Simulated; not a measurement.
Deforming C

```yaml
crystal:
  lattice:
    - [0.00000, 1.78037, 1.78037]
    - [1.78037, 0.00000, 1.78037]
    - [1.78037, 1.78037, 0.00000]
  atoms:
    - { symbol: C, position: [0.00000, 0.00000, 0.00000] }
    - { symbol: C, position: [0.25000, 0.25000, 0.25000] }
```

Atoms are numbered in the order listed.

The conventional cell has a = 3.561 Å, b = 3.561 Å, c = 3.561 Å, α = 90.00°, β = 90.00°, γ = 90.00°. Around C (atom 1) lie 4 C at 1.54 Å.

The cell is the one relaxed in the Materials Project (mp-66), not relaxed further here; entries there can be hypothetical.

All numbers below come from DFT, r2SCAN, all-electron LAPW, scalar-relativistic.

The runs use a Γ-centred 14×14×14 k mesh, Fermi–Dirac smearing of 0.03 eV, basis error target 0.5 meV/atom, no spin polarisation.

The unchanged cell is at -0.37 GPa.

Semilocal functionals give too small gaps.

x, y and z are the Cartesian axes of the cell as listed; fractional coordinates follow a strain, and an engineering shear is twice the off-diagonal strain component.

(1) One change gave: energy change +6 meV/atom; stress change (xx, yy, zz, yz, xz, xy) -7.31, -7.31, 14.67, 0.00, 0.00, 0.00 GPa, compression positive; gap on the k mesh 4.36 → 3.75 eV. Which change was it?
A. atom 2 (C) moved by (0.0212, 0.0212, 0.0000) Å
B. z strained by -1.5 % at fixed volume
C. equal xy, yz and zx engineering shear strains of +1.5 %

## Answers

(1) B. For equal xy, yz and zx engineering shear strains of +1.5 %: energy change +7 meV/atom; stress change (xx, yy, zz, yz, xz, xy) 0.37, 0.37, 0.37, -8.69, -8.69, -8.69 GPa, compression positive; change of the force on C2 (-0.015, -0.015, -0.015) eV/Å; gap on the k mesh 4.36 → 4.33 eV. For atom 2 (C) moved by (0.0212, 0.0212, 0.0000) Å: energy change +9 meV/atom; stress change (xx, yy, zz, yz, xz, xy) 0.28, 0.28, 0.39, -0.65, -0.65, 0.31 GPa, compression positive; change of the force on C2 (-0.819, -0.819, 0.055) eV/Å; gap on the k mesh 4.36 → 3.85 eV.

Time and hardware: 4 timed runs behind this (inputs of 2 atoms) took 8.7 to 47 s of wall time each, on one thread (processor not recorded). The program was a development build.
